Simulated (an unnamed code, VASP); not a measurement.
**Two plane-wave programs on TiH2**

Contents of INCAR:

```
PREC = Accurate ; ENCUT = 520
EDIFF = 1E-7 ; ISMEAR = 0
SIGMA = 0.15 ; LREAL = False
LASPH = True ; NELM = 100
ALGO = Fast ; ISIF = 2
LWAVE = False ; LCHARG = False
GGA = PS ; NBANDS = 14
```

KPOINTS

```
Automatic mesh
0
Gamma
  18 18 18
```

The input POSCAR:

```
TiH2
1.0
    0.0000000000      2.0385360000      2.1271680000
    2.0385360000      0.0000000000      2.1271680000
    2.0385360000      2.0385360000      0.0000000000
Ti H
1 2
Direct
    0.0000000000      0.0000000000      0.0000000000
    0.2500000000      0.2500000000      0.2500000000
    0.7500000000      0.7500000000      0.7500000000
```

Input for the unnamed code:

```yaml
crystal:
  lattice:
    - [0.0, 2.038536, 2.127168]
    - [2.038536, 0.0, 2.127168]
    - [2.038536, 2.038536, 0.0]
  atoms:
    - { symbol: Ti, position: [0.0, 0.0, 0.0] }
    - { symbol: H, position: [0.25, 0.25, 0.25] }
    - { symbol: H, position: [0.75, 0.75, 0.75] }
basis:
  ecutwfc: 420
kpoints:
  mp_grid: { grid: [18, 18, 18] }
hamiltonian:
  xc: pbesol
scf:
  occupations: { method: gaussian, width: 0.15 }
output:
  forces: true
  stress: true
  eigenvalues: true
```

Change from the starting cell: strain -0.080 along x and y, -0.040 along z, atoms carried along.

Alike in both runs: task single point; functional PBEsol; k mesh 18 × 18 × 18; occupations gaussian, width 0.15 eV; no spin polarisation.

|  | VASP | unnamed code |
| --- | --- | --- |
| version | VASP 6.6.1 | unnamed code |
| potentials or method | VASP PAW PBE potentials, release 64 (Ti_sv, H) | scalar-relativistic, plane waves, PAW |
| plane-wave cutoff (eV) | 520 | 420 |
| valence electrons in the cell | 14 | 14 |

```tsv
	VASP	unnamed code	unnamed code less VASP
gap on the k mesh at the Fermi level (eV)	none	none	-
pressure (GPa)	35.5	35.8	+0.27
largest component of the traceless stress (GPa)	1.70	1.69	-0.008
```

A gap of «none» marks a metal or a gap that the smearing closes.

Caveats: so large a pressure means that the cell lies far from this level's equilibrium, or that cutoff or potentials fall short (VASP); the potentials were made for another functional, which shifts forces and pressure (VASP).
